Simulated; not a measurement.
# TaTl3S4: a relaxation, part 2 of 2

The task: find the equilibrium cell of TaTl3S4.

DFT PBE+D3(BJ), scalar-relativistic, plane waves, PAW. The steps go on from the part before.

## Step 4: Full relaxation

Input file input.yaml:

```yaml
crystal:
  lattice:
    - [-3.8297427606, 3.8297427606, 3.8297427606]
    - [3.8297427606, -3.8297427606, 3.8297427606]
    - [3.8297427606, 3.8297427606, -3.8297427606]
  atoms:
    - { symbol: Ta, position: [0.0, 0.0, 0.0] }
    - { symbol: Tl, position: [0.0, 0.5, 0.5] }
    - { symbol: Tl, position: [0.5, 0.0, 0.5] }
    - { symbol: Tl, position: [0.5, 0.5, 0.0] }
    - { symbol: S, position: [0.3446708903, 0.3446708903, 0.3446708903] }
    - { symbol: S, position: [0.6553291097, 0.0, 0.0] }
    - { symbol: S, position: [0.0, 0.0, 0.6553291097] }
    - { symbol: S, position: [0.0, 0.6553291097, 0.0] }
basis:
  ecutwfc: 420
kpoints:
  mp_grid: { grid: [4, 4, 4] }
hamiltonian:
  xc: pbe
  dispersion: d3bj
scf:
  occupations: { method: gaussian, width: 0.02 }
output:
  forces: true
  stress: true
  eigenvalues: true
  write_density: true
  write_potential: true
  elf: true
  volumetric_format: npy
relax:
  adjacent_minimum: "off"
  f_tol: 0.005
  max_steps: 80
  cell: { stress_tol: 0.05 }
```

Launch:

```bash
$ dft run input.yaml --threads 4 --pin off --max-ram 9216MiB --backend cpu --events-out ev --progress --plain --runs-dir out
```

Output:

```text
Warning: RAYON_NUM_THREADS=4 ignored (pool sized by the plan → 4); use --threads N
Engine: dft, x86_64-unknown-linux-gnu
Pseudopotentials: kind: paw
Pseudopotential: Ta, paw, valence charge 13, recommended cutoff 420 eV (normal), Ta.paw
Pseudopotential: Tl, paw, valence charge 13, recommended cutoff 420 eV (normal), Tl.paw
Pseudopotential: S, paw, valence charge 6, recommended cutoff 420 eV (normal), S.paw
Functional definition: PBE
  parameter kappa = 0.804
  parameter beta = 0.06672455060314922
  exchange = pbe_x(kappa = kappa, mu = beta*pi^2/3)
  correlation = pbe_c(beta = beta)
Crystal: 8 atoms, lattice volume = 224.682 Å³
Basis set: ecut = 420 eV, 4321 PW (Γ), exchange–correlation on 90×90×90 points (8 copies of the dense FFT grid, shifted against one another)
Bands: 46, of which v1, the nominal top of the filled ones, is band 38 counted from 1 (37 counted from 0)
Symmetry: 24 space group operations
Space group: I-43m (ITA 217), of the structure as read, at distance tolerance 6.1e-5 Å
k-points: 8 of 64 (time reversal used)
Non-local potential: Ta, projectors of the file, l = 0: 3, l = 1: 2, l = 2: 2, l = 3: 1
Non-local potential: Tl, projectors of the file, l = 0: 2, l = 1: 2, l = 2: 2, l = 3: 1
Non-local potential: S, projectors of the file, l = 0: 2, l = 1: 2, l = 2: 2
PAW form: soft (Blöchl's): semilocal exchange-correlation on the pseudo side does not see the compensation charge
PAW one-centre angular grid: Ta, 590 points (default); XC on 64 Gauss nodes
PAW one-centre angular grid: Tl, 590 points (default); XC on 64 Gauss nodes
PAW one-centre angular grid: S, 110 points (default); XC on 64 Gauss nodes
Initial density: superposition of atomic densities (neutral atoms: chi_scale 0, normalization atom), corrected by the library's trained network
Initial wavefunctions: pseudopotential atomic-orbital guess
Functional: x = pbe(κ = 0.804, μ = 0.2195149727645171), c = pbe(β = 0.06672455060314922)
SCF iter   1: F=—  HF=-47880.781172 eV  |F-HF|=—  |Δ(HF+E_count)|=         —  Δρ=1.51e-3  dr2=8.60e-3  ethr=1.77e-3  ⟨swp⟩=6.2  Hψ=1476  notcnv=0
preconditioner: auto → Resta (q_TF=auto, 2.277 Å⁻¹)  ε∞=5.1  [insulator: Δε(μ)=2.482 eV  Ē_g=10.147 eV  σ=0.020 eV  W_gap=1.00  n_scr=42 (ndim 8)  ℏωp=20.4 eV  f_vac=0.000  D(μ)=0.00/eV (n_scr^D=0)  ε∞_Penn≈5.1]
SCF iter   2: F=—  HF=-47880.778660 eV  |F-HF|=—  |Δ(HF+E_count)|=   2.51e-3  Δρ=8.37e-4  dr2=2.59e-3  ethr=1.13e-5  ⟨swp⟩=2.0  Hψ=727  notcnv=0  defer=7
SCF iter   3: F=—  HF=-47880.778666 eV  |F-HF|=—  |Δ(HF+E_count)|=   6.15e-6  Δρ=1.38e-4  dr2=1.29e-4  ethr=3.40e-6  ⟨swp⟩=2.1  Hψ=493  notcnv=0  defer=7
SCF iter   4: F=—  HF=-47880.778668 eV  |F-HF|=—  |Δ(HF+E_count)|=   1.78e-6  Δρ=5.59e-5  dr2=1.44e-5  ethr=1.70e-7  ⟨swp⟩=2.1  Hψ=499  notcnv=0  defer=7
SCF iter   5: F=—  HF=-47880.778546 eV  |F-HF|=—  |Δ(HF+E_count)|=   1.21e-4  Δρ=1.25e-5  dr2=3.81e-7  ethr=1.89e-8  ⟨swp⟩=2.4  Hψ=557  notcnv=0  defer=7
SCF iter   6: F=-47880.778547 eV  HF=-47880.778547 eV  |F-HF|=7.63e-9  |Δ(HF+E_count)|=   3.75e-7  Δρ=2.33e-6  dr2=1.99e-8  ethr=1.32e-10  ⟨swp⟩=12.2  Hψ=2573  notcnv=0
SCF 1 converged in 6 iterations: F = -47880.778547 eV  dr2 = 1.99e-8
relax step   1: F+E_penalty+E_count = -47880.77854676 eV  Δ(F+E_penalty+E_count) = +0.000e0 eV  max|allowed force component| = 2.167e-2 eV/Å  Δτ_max = 0.0000 Å  P = -0.038 GPa  Ω = 224.682 Å³  (6 SCF iters, dr2 threshold 1.00e-7 eV, accepted)
Crystal: 8 atoms, lattice volume = 224.939 Å³
Initial density: handed on by an earlier stage of this run
Initial wavefunctions: those handed on with the density
iter 1 solved again at ethr=4.39e-7 eV; its pass at ethr=3.10e-3 eV (dr2=3.34e-4 eV) is discarded
SCF iter   1: F=—  HF=-47880.778835 eV  |F-HF|=—  |Δ(HF+E_count)|=         —  Δρ=2.18e-4  dr2=3.43e-4  ethr=4.39e-7  ⟨swp⟩=2.1  Hψ=1317  notcnv=0
preconditioner: auto → Resta (q_TF=auto, 2.277 Å⁻¹)  ε∞=5.0  [insulator: Δε(μ)=2.511 eV  Ē_g=10.155 eV  σ=0.020 eV  W_gap=1.00  n_scr=42 (ndim 8)  ℏωp=20.4 eV  f_vac=0.000  D(μ)=0.00/eV (n_scr^D=0)  ε∞_Penn≈5.0]
SCF iter   2: F=—  HF=-47880.778796 eV  |F-HF|=—  |Δ(HF+E_count)|=   3.90e-5  Δρ=1.10e-4  dr2=8.10e-5  ethr=4.39e-7  ⟨swp⟩=1.1  Hψ=369  notcnv=0
SCF iter   3: F=—  HF=-47880.778775 eV  |F-HF|=—  |Δ(HF+E_count)|=   2.10e-5  Δρ=1.18e-5  dr2=3.58e-7  ethr=1.07e-7  ⟨swp⟩=2.0  Hψ=438  notcnv=0
SCF iter   4: F=—  HF=-47880.778659 eV  |F-HF|=—  |Δ(HF+E_count)|=   1.16e-4  Δρ=3.35e-6  dr2=3.28e-8  ethr=4.70e-10  ⟨swp⟩=2.1  Hψ=641  notcnv=0
iter 5 did not close the SCF: its close was put off for the readings that it lacked (scf_convergence_deferred on its scf_iter line)
SCF iter   5: F=-47880.778659 eV  HF=-47880.778659 eV  |F-HF|=7.06e-10  |Δ(HF+E_count)|=   3.38e-9  Δρ=8.36e-7  dr2=2.88e-9  ethr=4.32e-11  ⟨swp⟩=3.0  Hψ=675  notcnv=0
SCF iter   6: F=-47880.778659 eV  HF=-47880.778659 eV  |F-HF|=2.11e-10  |Δ(HF+E_count)|=   1.20e-9  Δρ=2.59e-7  dr2=2.40e-10  ethr=3.79e-12  ⟨swp⟩=4.9  Hψ=1978  notcnv=0
SCF 2 converged in 6 iterations: F = -47880.778659 eV  dr2 = 2.40e-10
relax step   2: F+E_penalty+E_count = -47880.77865937 eV  Δ(F+E_penalty+E_count) = -1.126e-4 eV  max|allowed force component| = 8.825e-3 eV/Å  Δτ_max = 0.0033 Å  P = +0.040 GPa  Ω = 224.939 Å³  energy of the carried Pulay correction = -3.815e-5 eV  (6 SCF iters, dr2 threshold 2.94e-8 eV, accepted)
Crystal: 8 atoms, lattice volume = 225.006 Å³
iter 1 solved again at ethr=4.05e-8 eV; its pass at ethr=3.10e-3 eV (dr2=3.07e-5 eV) is discarded
SCF iter   1: F=—  HF=-47880.778795 eV  |F-HF|=—  |Δ(HF+E_count)|=         —  Δρ=6.08e-5  dr2=3.09e-5  ethr=4.05e-8  ⟨swp⟩=1.8  Hψ=1293  notcnv=0
preconditioner: auto → Resta (q_TF=auto, 2.277 Å⁻¹)  ε∞=5.0  [insulator: Δε(μ)=2.508 eV  Ē_g=10.157 eV  σ=0.020 eV  W_gap=1.00  n_scr=42 (ndim 8)  ℏωp=20.4 eV  f_vac=0.000  D(μ)=0.00/eV (n_scr^D=0)  ε∞_Penn≈5.0]
SCF iter   2: F=—  HF=-47880.778790 eV  |F-HF|=—  |Δ(HF+E_count)|=   5.04e-6  Δρ=2.78e-5  dr2=5.98e-6  ethr=4.05e-8  ⟨swp⟩=1.1  Hψ=369  notcnv=0
SCF iter   3: F=—  HF=-47880.778675 eV  |F-HF|=—  |Δ(HF+E_count)|=   1.16e-4  Δρ=3.40e-6  dr2=2.71e-8  ethr=7.87e-9  ⟨swp⟩=2.0  Hψ=428  notcnv=0
iter 4 did not close the SCF: its close was put off for the readings that it lacked (scf_convergence_deferred on its scf_iter line)
SCF iter   4: F=-47880.778675 eV  HF=-47880.778675 eV  |F-HF|=5.97e-10  |Δ(HF+E_count)|=   1.32e-8  Δρ=8.19e-7  dr2=1.46e-9  ethr=3.56e-11  ⟨swp⟩=2.1  Hψ=641  notcnv=0
iter 5 did not close the SCF: its close was put off for the readings that it lacked (scf_convergence_deferred on its scf_iter line)
SCF iter   5: F=-47880.778675 eV  HF=-47880.778675 eV  |F-HF|=1.67e-10  |Δ(HF+E_count)|=  8.51e-10  Δρ=2.31e-7  dr2=1.88e-10  ethr=1.92e-12  ⟨swp⟩=2.0  Hψ=608  notcnv=0
SCF iter   6: F=-47880.778675 eV  HF=-47880.778675 eV  |F-HF|=1.46e-11  |Δ(HF+E_count)|=  1.96e-10  Δρ=6.29e-8  dr2=1.39e-11  ethr=1.00e-12  ⟨swp⟩=4.4  Hψ=1785  notcnv=0
SCF 3 converged in 6 iterations: F = -47880.778675 eV  dr2 = 1.39e-11
relax step   3: F+E_penalty+E_count = -47880.77867485 eV  Δ(F+E_penalty+E_count) = -1.547e-5 eV  max|allowed force component| = 3.057e-4 eV/Å  Δτ_max = 0.0005 Å  P = +0.005 GPa  Ω = 225.006 Å³  energy of the carried Pulay correction = -4.822e-5 eV  (6 SCF iters, accepted)
Initial wavefunctions: pseudopotential atomic-orbital guess (no wavefunctions were taken with the density)
iter 1 solved again at ethr=1.05e-7 eV; its pass at ethr=3.10e-3 eV (dr2=7.96e-5 eV) is discarded
SCF iter   1: F=—  HF=-47880.778832 eV  |F-HF|=—  |Δ(HF+E_count)|=         —  Δρ=1.51e-6  dr2=1.11e-9  ethr=1.05e-7  ⟨swp⟩=3.2  Hψ=2403  notcnv=0
eigensolver tolerance schedule: the retry pair's looser diagonalisation over-reported the residual by 71767.83 of it (diagonalisation noise at an unbounded share of the residual, at the tolerance the schedule requests for it); recorded, not acted on — ethr = c·dr2/N_el stays at c = 1.0e-1
preconditioner: auto → Resta (q_TF=auto, 2.277 Å⁻¹)  ε∞=5.0  [insulator: Δε(μ)=2.508 eV  Ē_g=10.156 eV  σ=0.020 eV  W_gap=1.00  n_scr=42 (ndim 8)  ℏωp=20.4 eV  f_vac=0.000  D(μ)=0.00/eV (n_scr^D=0)  ε∞_Penn≈5.0]
SCF iter   2: F=—  HF=-47880.778709 eV  |F-HF|=—  |Δ(HF+E_count)|=   1.23e-4  Δρ=7.63e-7  dr2=2.86e-10  ethr=1.46e-12  ⟨swp⟩=3.9  Hψ=1015  notcnv=0
iter 3 did not close the SCF: its close was put off for the readings that it lacked (scf_convergence_deferred on its scf_iter line)
SCF iter   3: F=-47880.778709 eV  HF=-47880.778709 eV  |F-HF|=1.31e-10  |Δ(HF+E_count)|=  3.35e-10  Δρ=3.54e-7  dr2=5.20e-11  ethr=1.00e-12  ⟨swp⟩=1.0  Hψ=368  notcnv=0
iter 4 did not close the SCF: its close was put off for the readings that it lacked (scf_convergence_deferred on its scf_iter line)
SCF iter   4: F=-47880.778709 eV  HF=-47880.778709 eV  |F-HF|=4.37e-11  |Δ(HF+E_count)|=  1.46e-10  Δρ=5.17e-8  dr2=1.67e-12  ethr=1.00e-12  ⟨swp⟩=1.0  Hψ=368  notcnv=0
iter 5 did not close the SCF: its close was put off for the readings that it lacked (scf_convergence_deferred on its scf_iter line)
SCF iter   5: F=-47880.778709 eV  HF=-47880.778709 eV  |F-HF|=2.18e-11  |Δ(HF+E_count)|=  2.91e-11  Δρ=6.65e-9  dr2=9.87e-14  ethr=1.00e-12  ⟨swp⟩=1.0  Hψ=368  notcnv=0
iter 6 did not close the SCF: its close was put off for the readings that it lacked (scf_convergence_deferred on its scf_iter line)
SCF iter   6: F=-47880.778709 eV  HF=-47880.778709 eV  |F-HF|=2.18e-11  |Δ(HF+E_count)|=  7.28e-12  Δρ=1.70e-9  dr2=9.68e-15  ethr=1.00e-12  ⟨swp⟩=1.0  Hψ=368  notcnv=0
SCF iter   7: F=-47880.778709 eV  HF=-47880.778709 eV  |F-HF|=1.46e-11  |Δ(HF+E_count)|=  2.18e-11  Δρ=5.76e-10  dr2=7.83e-16  ethr=1.00e-12  ⟨swp⟩=2.0  Hψ=1040  notcnv=0
SCF 4 converged in 7 iterations: F = -47880.778709 eV  dr2 = 7.83e-16
relax step   4: F+E_penalty+E_count = -47880.77870871 eV  Δ(F+E_penalty+E_count) = -3.386e-5 eV  max|allowed force component| = 3.054e-4 eV/Å  Δτ_max = 0.0000 Å  P = +0.005 GPa  Ω = 225.006 Å³  stress off target by 4.85e-3 GPa  SCF on the basis re-selected at this cell (its energy is not comparable with the rows above)  (7 SCF iters)
basis re-selected at this cell: Δ(F+E_penalty+E_count) = -3.386e-5 eV, ΔP = +0.000 GPa vs the last step (what re-selecting the basis moved, of the pressure what is left beyond the Pulay correction that the steps carried, after the strain that the cell walked since its last selection, with what the two solves' SCF thresholds leave and, on support functions, any second-order correction that the steps lacked; it is no measure of the basis error at this ecutwfc). This SCF's stress stands 4.85e-3 GPa from its target on what of the cell is left free (relax.cell.stress_tol is 5.00e-2 GPa) and its largest allowed force component is 3.05e-4 eV/Å (relax.f_tol is 5.00e-3 eV/Å): within both
dispersion: the relaxed geometry stands within reach of a switch of an atom's C6, across which e_disp changes (each atom's share, over what another start of this relaxation can change, counted as every distance, since the cell relaxes too: site 1 (Tl), some 0.03 eV, crossed with farther neighbours; site 2 (Tl), some 0.03 eV, crossed with farther neighbours; site 3 (Tl), some 0.03 eV, crossed with farther neighbours; some 0.10 eV in sum): a start on the other side of the switch can end at another minimum, lower or higher, and the walk did not compare the two: the deck asks for no search across the switch (relax.adjacent_minimum is not search) (hamiltonian.dispersion, Limitations)
SCF converged after 7 iterations
Free energy (F): -47880.778709 eV
Harris-Foulkes:  -47880.778709 eV  (|F-HF|=1.46e-11)
Internal energy: -47880.778709 eV  (E = F + TS)
E sigma→0 (E₀):  -47880.778709 eV
Fermi energy:    6.813598 eV
--- Per-component energies (eV) ---
  E_band       = -358.270338
  E_kinetic    = 1784.897002
  E_local      = -4834.977028  (includes V_loc(G=0)·N_el)
  E_nonlocal   = 1083.400427
  E_hartree    = 1764.324829
  E_xc         = -1298.719850
  E_vxc        = -978.202110  (∫ρ·V_xc dr)
  E_paw        = -41284.785826  (= ΣΔE_a)
  E_vpaw       = -942.038543  (= ΣTr[D̂ρ^β])
  E_aug_tail   = 0.000256  (compensation charges beyond the density's cutoff)
  E_ewald      = -5092.597428
  E_disp       = -2.321090  (pairwise vdW)
  E_smearing   = -0.000000  (= −TS)
  E_closure    = 0.000000  (closes the sum)
  Σ components = -47880.778709   (vs F -47880.778709, Δ=0.00e0)
--- Forces (eV/Å), atoms counted from 1 ---
  atom   1  Ta     0.00000000     0.00000000     0.00000000
  atom   2  Tl    -0.00000000     0.00000000    -0.00000000
  atom   3  Tl     0.00000000     0.00000000     0.00000000
  atom   4  Tl     0.00000000    -0.00000000     0.00000000
  atom   5  S      0.00030540     0.00030540     0.00030540
  atom   6  S      0.00030540    -0.00030540    -0.00030540
  atom   7  S     -0.00030540    -0.00030540     0.00030540
  atom   8  S     -0.00030540     0.00030540    -0.00030540
  max |Σ_I F_I| component: 1.28e-17 eV/Å
--- Stress (GPa, compression-positive) ---
        0.004853      -0.000000      -0.000000
        0.000000       0.004853      -0.000000
       -0.000000       0.000000       0.004853
  P = ⅓ Tr σ = 0.0049 GPa (0.049 kbar)
--- Band table (eV; the first three rows and the last of 8) ---
  k-point 0: bands = ["-61.5635", "-28.1467", "-28.1467", "-28.1467", "-6.2208", "-5.4520", "-5.4520", "-5.4520", "-4.3842", "-4.3842", "-4.2147", "-4.2147", "-4.2147", "-4.2075", "-4.1938", "-4.1938", "-4.1938", "-4.1517", "-4.1517", "-4.1105", "-4.0477", "-4.0477", "-4.0477", "1.1120", "1.4294", "1.4294", "3.3912", "3.3912", "3.3912", "3.3935", "3.7713", "3.7713", "3.7713", "3.7737", "3.7737", "3.7737", "4.8825", "4.8825", "8.9777", "8.9777", "8.9777", "9.0437", "9.0437", "9.7282", "9.7282", "9.7282"]
  k-point 1: bands = ["-61.5635", "-28.1468", "-28.1467", "-28.1467", "-6.1113", "-5.4893", "-5.4550", "-5.4500", "-4.3738", "-4.3470", "-4.2533", "-4.2378", "-4.2282", "-4.2010", "-4.1983", "-4.1964", "-4.1898", "-4.1725", "-4.1651", "-4.1398", "-4.0612", "-4.0580", "-4.0211", "0.8151", "1.0636", "1.4015", "2.8923", "3.0615", "3.4123", "3.5007", "3.7012", "3.9228", "4.0825", "4.2233", "4.2474", "4.5681", "5.0765", "5.1187", "8.5738", "8.5823", "8.7082", "9.2456", "9.4945", "9.5213", "9.7505", "9.9053"]
  k-point 2: bands = ["-61.5635", "-28.1468", "-28.1467", "-28.1467", "-5.9630", "-5.5648", "-5.4586", "-5.4484", "-4.3631", "-4.2840", "-4.2731", "-4.2555", "-4.2340", "-4.2336", "-4.2154", "-4.2101", "-4.2082", "-4.1852", "-4.1586", "-4.1536", "-4.0803", "-4.0678", "-4.0072", "0.5793", "0.8081", "1.3758", "2.5911", "2.9236", "3.5119", "3.6247", "3.6467", "3.7889", "4.2033", "4.6794", "4.9219", "5.1046", "5.1241", "5.5594", "8.1220", "8.2945", "8.5486", "9.4266", "9.6164", "9.7377", "9.9348", "10.0482"]
  k-point 7: bands = ["-61.5635", "-28.1468", "-28.1468", "-28.1468", "-5.8718", "-5.4717", "-5.4717", "-5.4717", "-4.4137", "-4.2936", "-4.2936", "-4.2915", "-4.2915", "-4.2915", "-4.2067", "-4.2067", "-4.2067", "-4.1349", "-4.1349", "-4.0976", "-4.0976", "-4.0976", "-3.9981", "0.0551", "0.0551", "2.3322", "2.9148", "2.9148", "2.9148", "3.3259", "4.3276", "4.3276", "4.3276", "5.2268", "5.2268", "5.3276", "5.3276", "5.3276", "8.0676", "8.0676", "8.0676", "9.0712", "9.0712", "9.7286", "9.7286", "9.7286"]
--- Relaxed structure (3 steps of the walk, 3 accepted, 1 SCFs on fresh bases) ---
  F+E_penalty+E_count = -47880.77870871 eV   max|allowed force component| = 3.054e-4 eV/Å   (the final SCF, on the basis selected at the relaxed cell)
  cell:  # Å, volume = 225.0063 Å³
    - [-3.8315830049795507, 3.8315830049795507, 3.8315830049795507]
    - [3.8315830049795507, -3.8315830049795507, 3.8315830049795507]
    - [3.8315830049795507, 3.8315830049795507, -3.8315830049795507]
  atoms:
    - { symbol: Ta, position: [-8.84689129482523e-21, -1.5924404330685357e-20, -3.538756517930018e-21] }
    - { symbol: Tl, position: [-8.846891294825068e-21, 0.5, 0.5] }
    - { symbol: Tl, position: [0.5, -1.592440433068551e-20, 0.5] }
    - { symbol: Tl, position: [0.5, 0.5, -3.5387565179301455e-21] }
    - { symbol: S, position: [0.34424351549441573, 0.34424351549441573, 0.34424351549441573] }
    - { symbol: S, position: [0.6557564845055842, 0.0, 0.0] }
    - { symbol: S, position: [0.0, 0.0, 0.6557564845055842] }
    - { symbol: S, position: [0.0, 0.6557564845055842, 0.0] }
```

It took 12 s on 4 threads of an x86-64 CPU, shared host; peak memory 0.74 GiB.

Step by step:

| step | energy from step 1 (eV/cell) | largest force component (eV/Å) | pressure (GPa) | volume (Å³) |
| --- | --- | --- | --- | --- |
| 1 | 0.0000 | 0.0217 | -0.04 | 224.68 |
| 2 | -0.0001 | 0.0088 | 0.04 | 224.94 |
| 3 | -0.0001 | 0.0003 | 0.00 | 225.01 |
| 4 | -0.0002 | 0.0003 | 0.00 | 225.01 |

Step 1 is the start. Step 4 repeats the geometry before it on a plane-wave basis chosen anew for that cell, so its energy need not be comparable with the rows above.

Lengths and angles in the start's conventional setting:

|  | before | after | change |
| --- | --- | --- | --- |
| a (Å) | 7.659 | 7.663 | 0.0 % |
| b (Å) | 7.659 | 7.663 | 0.0 % |
| c (Å) | 7.659 | 7.663 | 0.0 % |
| volume (Å³/atom) | 28.09 | 28.13 | +0.1 % |
| shortest distance (Å) | 2.286 | 2.285 | -0.1 % |
| space group (0.01 Å) | I-43m | I-43m | same |

Forces and stress were held to the start's 24 operations: a distortion of lower symmetry was not tested.

The maps below are laid out on this run's own conventional cell (a, b, c = 7.663, 7.663, 7.663 Å).

Density in a lattice plane of the grid's cell (edges 7.66 and 7.66 Å, at 0.000 of the third edge), which holds Ta and Tl.

Ten even steps from ' ' (0.03 e/Å³) to '@' (9.06 e/Å³):
```
====::              ::==++==::              ::==
::..                  ......                  ..
                                                
                                                
                                                
                                                
                                                
....                  ......                  ..
++==::              ::==++==::              ::==
@@**::              ::**@@**::              ::**
++==::              ::==++==::              ::==
....                  ......                  ..
                                                
                                                
                                                
                                                
                                                
::..                  ......                  ..
====::              ::==++==::              ::==
--==--              --**@@**--              --==
```
Columns run along the first of these edges and rows up along the second, over one cell in 24 and 20 even steps from the bottom left corner. Atoms in the plane (fractional): Ta at (0.00, 0.00), Tl at (0.50, 0.00), Tl at (0.50, 0.50), Tl at (0.00, 0.50).

ELF in the same plane.

Values, 12 rows by 12 columns:
```
0.69 0.40 0.35 0.25 0.17 0.42 0.27 0.42 0.17 0.26 0.35 0.40
0.11 0.35 0.68 0.51 0.10 0.25 0.34 0.25 0.10 0.51 0.68 0.35
0.10 0.25 0.51 0.38 0.06 0.04 0.05 0.04 0.06 0.38 0.51 0.26
0.26 0.18 0.10 0.06 0.07 0.28 0.34 0.28 0.07 0.06 0.10 0.17
0.28 0.42 0.25 0.04 0.28 0.42 0.27 0.43 0.28 0.04 0.25 0.42
0.03 0.27 0.34 0.05 0.34 0.27 0.03 0.27 0.34 0.05 0.34 0.27
0.28 0.42 0.25 0.04 0.28 0.43 0.27 0.42 0.28 0.04 0.25 0.42
0.26 0.18 0.10 0.06 0.07 0.28 0.34 0.28 0.07 0.06 0.10 0.17
0.10 0.26 0.51 0.38 0.06 0.04 0.05 0.04 0.06 0.38 0.51 0.25
0.11 0.35 0.68 0.51 0.10 0.25 0.34 0.25 0.10 0.51 0.68 0.35
0.68 0.40 0.35 0.26 0.18 0.42 0.27 0.42 0.18 0.25 0.35 0.40
0.00 0.68 0.11 0.10 0.26 0.28 0.03 0.28 0.26 0.10 0.11 0.69
```
Columns run along the first of these edges and rows up along the second, over one cell in 12 and 12 even steps from the bottom left corner. Atoms in the plane (fractional): Ta at (0.00, 0.00), Tl at (0.50, 0.00), Tl at (0.50, 0.50), Tl at (0.00, 0.50).

Both are smooth fields of the valence electrons: close to the nuclei they are not physical.

Outside the cores ELF peaks at 0.90 in the shell around S, 0.8 Å from S; 0.89 beside S, off the lines to its neighbours, 0.8 Å from S.

## Step 5: What came out

What follows sums up all 2 parts. Changes of volume or cell count from the first structure of part 1.

```
                   quantity                                                                      value
relaxed cell (conventional)  a = 7.663 Å, b = 7.663 Å, c = 7.663 Å, α = 90.00°, β = 90.00°, γ = 90.00°
       space group (0.01 Å)                                                            I-43m (No. 217)
                     volume                                                              28.13 Å³/atom
            gap on the mesh                                                                    2.51 eV
```

In words: The volume hardly moved (-0.3 %). Spin-orbit coupling is left out, which matters for the bands of Ta, Tl. The log warns that the dispersion term switches its coefficients with the atoms' coordination near these geometries, so kinks or extra dips may come from it and not from the bonding.

These are semilocal Kohn-Sham gaps, which aren't the measured quantity. Such gaps usually fall short of the measured ones; spin-orbit coupling, left out here, narrows gaps with Tl, so the two errors partly cancel.
